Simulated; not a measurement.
# NiCl2 (R-3m): equation of state

One table from this session's results is given with a row withheld; the runs are named, their logs left out.

The COD entry's cell or inner coordinates are ideal or old and differ from later refinements, so a difference from it is no clean test against experiment.

Program: an electronic-structure code. Level of theory: DFT PBE, scalar-relativistic, plane waves, PAW. These are calculated values, not measurements.

The runs add the D3(BJ) dispersion term to the functional named. Spin polarisation is switched off on purpose; where the compound carries moments, volume, stiffness and gap are then not the real material's.

### The system as given

The structure is trigonal, space group R-3m (No. 166). Conventional cell: a = 3.406 Å, b = 3.406 Å, c = 16.568 Å, α = 90.00°, β = 90.00°, γ = 120.00°. Around Ni (site symmetry -3m) lie 6 Cl at 2.36 Å. Cl (site symmetry 3m) is surrounded by 3 Ni at 2.36 Å.

Structure file:

```
CELL_PARAMETERS angstrom
1.70304 0.98325 5.52253
-1.70304 0.98325 5.52253
0.00000 -1.96650 5.52253
ATOMIC_POSITIONS crystal
Ni 0.00000 0.00000 0.00000
Cl 0.25474 0.25474 0.25474
Cl 0.74526 0.74526 0.74526
```

An earlier run at PBE left this cell at 18.495 Å³/atom and 0.03 GPa (12×12×12 mesh).

Volume factors to run: 0.980, 1.020, 0.960, 1.040.

The first run:

input.yaml

```yaml
crystal:
  lattice:
    - [1.6916086907, 0.976650733, 5.4854638461]
    - [-1.6916086907, 0.976650733, 5.4854638461]
    - [0.0, -1.9533014659, 5.4854638461]
  atoms:
    - { symbol: Ni, position: [0.0, 0.0, 0.0] }
    - { symbol: Cl, position: [0.2547410964, 0.2547410964, 0.2547410964] }
    - { symbol: Cl, position: [0.7452589036, 0.7452589036, 0.7452589036] }
basis:
  ecutwfc: 420
  ecutrho_ratio: 4
kpoints:
  mp_grid: { grid: [12, 12, 12] }
hamiltonian:
  xc: pbe
  dispersion: d3bj
scf:
  occupations: { method: gaussian, width: 0.05 }
output:
  forces: true
  stress: true
  eigenvalues: true
relax:
  f_tol: 0.01
  max_steps: 40
  cell: { stress_tol: 0.1, fix: [volume] }
```

Run with:

```bash
$ dft run input.yaml --threads 1 --pin off --max-ram 2560MiB --backend cpu --events-out ev --progress --plain --runs-dir out
```

Among the steps run: Volume × 0.980; Volume × 1.020; At 0.960 of the relaxed volume; Volume × 1.040.

One table of the session follows, with a row left open; its other results are not shown here.

| volume (Å³/atom) | energy (meV/atom) | pressure (GPa) |
| --- | --- | --- |
| 17.755 | 2.88 | 1.31 |
| 18.125 | ? | ? |
| 18.495 | 0.00 | 0.03 |
| 18.865 | 0.52 | -0.46 |
| 19.235 | 1.99 | -0.80 |

**Question.** Estimate the row for volume (Å³/atom) = 18.125.

Worked estimate for «energy (meV/atom)». A straight line through the neighbours (17.755, 2.88) and (18.495, 0.00) gives 2.88 + (0.00 − 2.88) × (18.125 − 17.755) / (18.495 − 17.755) = 1.44; a parabola fitted to 3 rows on both sides gives 0.79.

**Answer.** energy (meV/atom): 0.71; pressure (GPa): 0.60. In «energy (meV/atom)» the line misses by +0.73 and the parabola by +0.08.

volume (Å³/atom), energy (meV/atom) and a bar:
```
    17.76        2.9 ##############################
    18.13        0.7 #######
    18.50        0.0 
    18.86        0.5 #####
    19.23        2.0 #####################
```

Cost: 5 of the runs behind this (inputs of 3 atoms) took 53 to 71 s of wall time each (median 53 s), on one thread of Arm Neoverse V1. The hosts were shared, and the program was a development build.
